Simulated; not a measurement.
NaFeO2:

```
Fe Na O
1.0
     1.50900    0.87122    5.33705
    -1.50900    0.87122    5.33705
     0.00000   -1.74245    5.33705
Fe Na O
1 1 2
Direct
  0.50000 0.50000 0.50000
  0.00000 0.00000 0.00000
  0.23486 0.23486 0.23486
  0.76514 0.76514 0.76514
```

The cell is a database's computed one.

Base run:

* Program: an electronic-structure code
* Functional: PBEsol
* Potentials or basis: all-electron LAPW, scalar-relativistic
* Cutoff: 357 eV (chosen from the basis error)
* Basis error allowed: 0.002 eV/atom
* k mesh: 10 × 10 × 10
* Occupations: fermi-dirac, width 0.05 eV
* Spin: collinear spin, ferromagnetic start
* Starting moments: [3.0, 0.0, 0.0, 0.0] μB

Its results: band gap on the k mesh none (metal or under the smearing width); pressure -0.7 GPa; net moment 4.79 μB per cell; site moments Fe +3.92; Na +0.01; O +0.35 μB; largest force 0.098 eV/Å.

The run is repeated on the same cell with these changes: hubbard terms from none to Fe d U = 2 eV. What comes out?

Band gap on the k mesh 0.56 eV, indirect (least direct gap 0.73 eV); pressure 0.9 GPa; net moment 5.00 μB per cell; site moments Fe +4.09; Na +0.01; O +0.36 μB; largest force 0.031 eV/Å.

The U term pushes filled and empty states of the shell apart.

Caveats: a cell with one magnetic atom can't hold antiferromagnetic order, which such compounds often take; the density of states is complete only up to the lowest level of the last band computed; semilocal functionals often make such compounds metallic where correlation or magnetic order opens a gap, which also shifts bond lengths (some runs); the magnetic state may not be the lowest (some runs); U is the effective U less J, on atomic orbitals that reach past the spheres (some runs).

A k mesh can miss the band edges.

Of two timed runs behind this (inputs of 4 atoms), the shorter took 98 s of wall time and the longer 2 min, on 4 threads of Intel Xeon at 2.5 GHz (Skylake/Cascade Lake). Launch command: `dft run input.yaml --threads 4 --pin off --max-ram 12288MiB --backend cpu --events-out ev --progress --plain --runs-dir out`. The hosts were shared with other jobs. The program was a development build.
